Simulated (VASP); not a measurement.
Input of a VASP 6.6.1 run:

File INCAR:

```
SYSTEM = GeSe
ALGO     = Fast           ! electronic algorithm
DIPOL    = 0.5 0.5 0.500
EDIFF    = 1E-6           ! SCF threshold, eV
ENCUT    = 520            ! plane-wave cutoff, eV
GGA      = PE             ! functional
IDIPOL   = 3            
ISIF     = 2              ! what is computed and relaxed
ISMEAR   = 0              ! smearing method
IVDW     = 12             ! dispersion correction
LASPH    = .True.         ! aspherical terms in the spheres
LCHARG   = .False.        ! write CHGCAR
LDIPOL   = .True.       
LREAL    = .False.        ! projectors in reciprocal space
LWAVE    = .False.        ! write WAVECAR
NBANDS   = 28             ! bands
NELM     = 100            ! most SCF steps
PREC     = Accurate       ! precision mode
SIGMA    = 0.02           ! smearing width, eV
```

Contents of KPOINTS:

```
k-points
0
Gamma
  8 6 1
  0 0 0
```

The input POSCAR:

```
GeSe
1.0
    3.9627226961      0.0000000000      0.0000000000
    0.0000000000      4.2336830232      0.0000000000
    0.0000000000      0.0000000000     31.5578634526
Ge Se
2 2
Direct
    0.2500000000      0.4011286587      0.4616082307
    0.7500000000      0.9011286587      0.5383917693
    0.7500000000      0.9826889415      0.4587951838
    0.2500000000      0.4826889415      0.5412048162
```

Potentials or basis: VASP PAW PBE potentials, release 64 (Ge_d, Se).

The run is started by

```console
$ cat potpaw_PBE.64/Ge_d/POTCAR potpaw_PBE.64/Se/POTCAR > POTCAR
$ mpirun -np 1 vasp_std > vasp.out
```

Estimate the dispersion energy per atom.

-0.235 eV.

Estimate the largest force.

0.018 eV/Å.

Predict the band gap on the k mesh.

1.35 eV, indirect (least direct gap 1.58 eV).

Forces in eV/Å, atoms in the order of the input:
```
Ge   0.000  0.012 -0.010
Ge   0.000  0.012  0.010
Se   0.000 -0.012 -0.013
Se   0.000 -0.012  0.013
```

Time and hardware: the PBE+D3(BJ) single point behind this (4 atoms in its input) took 4.7 min on one MPI rank of Intel Xeon 6975P-C (Granite Rapids). The host was shared with other jobs.
